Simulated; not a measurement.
Runs of the program on HfB. Symmetry: Fm-3m, No. 225, cubic system. Conventional cell: a = 4.620 Å, b = 4.620 Å, c = 4.620 Å, α = 90.00°, β = 90.00°, γ = 90.00°. Around Hf (site symmetry m-3m) lie 6 B at 2.31 Å. Around B (site symmetry m-3m) lie 6 Hf at 2.31 Å.

```csv
task,level,cell,k mesh,cutoff (eV),smearing,basis error allowed,mesh quality,gap on the mesh (eV),pressure (GPa)
single point,PBE,as given,10 × 10 × 10,282,fermi-dirac 0.05 eV,0.001 eV/atom,not flagged,none,29.6
single point,PBE,as given,4 × 4 × 4,244,fermi-dirac 0.03 eV,0.003 eV/atom,coarse,none,31.7
single point,PBE,as given,5 × 5 × 5,258,fermi-dirac 0.03 eV,0.002 eV/atom,coarse,none,30.7
single point,RPBE,"atoms moved at random, drawn with an rms of 0.15 Å",10 × 10 × 10,311,gaussian 0.05 eV,0.001 eV/atom,not flagged,none,34.1
band structure,LDA,as given,10 × 10 × 10,283,fermi-dirac 0.05 eV,0.001 eV/atom,not flagged,-,18.0
band structure,PBEsol,as given,10 × 10 × 10,282,fermi-dirac 0.05 eV,0.001 eV/atom,not flagged,-,(a)
single point,PBE,as given,4 × 4 × 4,244,fermi-dirac 0.02 eV,0.003 eV/atom,coarse,none,31.6
```

Alike in all rows: potentials or basis all-electron LAPW, scalar-relativistic; no spin polarisation.

Fill in the values left out.

(a) 23.3.

Caveats: some runs use coarse meshes; the pressure on the cell as given is tens of GPa (some runs); forces of over 1 eV/Å show positions far from the minimum, so gaps and moduli don't describe the material at rest (some runs).

A k mesh can miss the band edges, and the runs leave out spin-orbit coupling on Hf.

A gap of «none» marks a metal or a gap under the smearing width.

Not every run made on this cell is shown here.

Wall-clock times with 2 atoms in the input: PBE single point (4 runs), 1.4 to 9.4 s each; LDA band structure, 16 s; PBEsol band structure, 20 s; RPBE single point, 2.7 min. They ran on one thread of various AMD EPYC, Arm Neoverse and Intel Xeon processors. Launch command of the longest: `dft run input.yaml --threads 1 --pin off --max-ram 3072MiB --backend cpu --events-out ev --progress --plain --runs-dir out`. This isn't a like-for-like benchmark. The hosts were shared with other jobs. The program was a development build.
